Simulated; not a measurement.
# TlBiSe2 under changes of volume

One of the cells (30.115 Å³/atom); the others are scaled copies at fixed shape and fractional positions:

```
Bi Tl Se
1.0
     2.14116    1.23620    7.58498
    -2.14116    1.23620    7.58498
     0.00000   -2.47240    7.58498
Bi Tl Se
1 1 2
Direct
  0.00000 0.00000 0.00000
  0.50000 0.50000 0.50000
  0.26120 0.26120 0.26120
  0.73880 0.73880 0.73880
```

The cell comes from a database or a generator and needn't be the stable form of this composition.

```yaml
Program: an electronic-structure code
Functional: LDA
Potentials_or_basis: all-electron LAPW, scalar-relativistic
Cutoff: 186 eV (chosen from the basis error)
Basis_error_allowed: 0.002 eV/atom
k_mesh: 7 × 7 × 7
Occupations: fermi-dirac, width 0.05 eV
Spin: no spin polarisation
```

```csv
volume (Å³/atom),energy over the lowest point (meV/atom),pressure (GPa),largest force (eV/Å)
28.308,0.00,-0.1,0.335
28.911,2.57,-1.2,0.226
29.513,9.04,-2.2,0.125
30.115,18.99,-3.1,0.031
30.717,32.02,-3.8,0.057
31.320,?,?,?
31.922,65.94,-5.1,0.212
```

**Question.** What does the run at 31.320 Å³/atom give?

**Answer.** Energy over the lowest point 47.78 meV/atom; pressure -4.5 GPa; largest force 0.137 eV/Å.

Worked out: A Birch-Murnaghan fit of order 3 (a polynomial in V^(-2/3)) to the other rows has its minimum at 28.25 Å³/atom, just outside them, with B0 = V·E''(V) = 56 GPa and B' = 4.7 at fixed shape and positions, which overstates the stiffness. It gives 47.79 meV/atom at 31.320 Å³/atom, against the run's 47.78, and -dE/dV = -4.5 GPa, against -4.5.

Energies are extrapolated to zero smearing.

Run times: 7 timed runs behind this (LDA single point; inputs of 4 atoms) needed 8.2 to 8.8 s of wall time each (median 8.5 s), on 2 threads of AMD EPYC 9B45 (Zen 5). Launch command: `dft run input.yaml --threads 2 --pin off --max-ram 6144MiB --backend cpu --events-out ev --progress --plain --runs-dir out`. The hosts were shared with other jobs. The program was a development build.
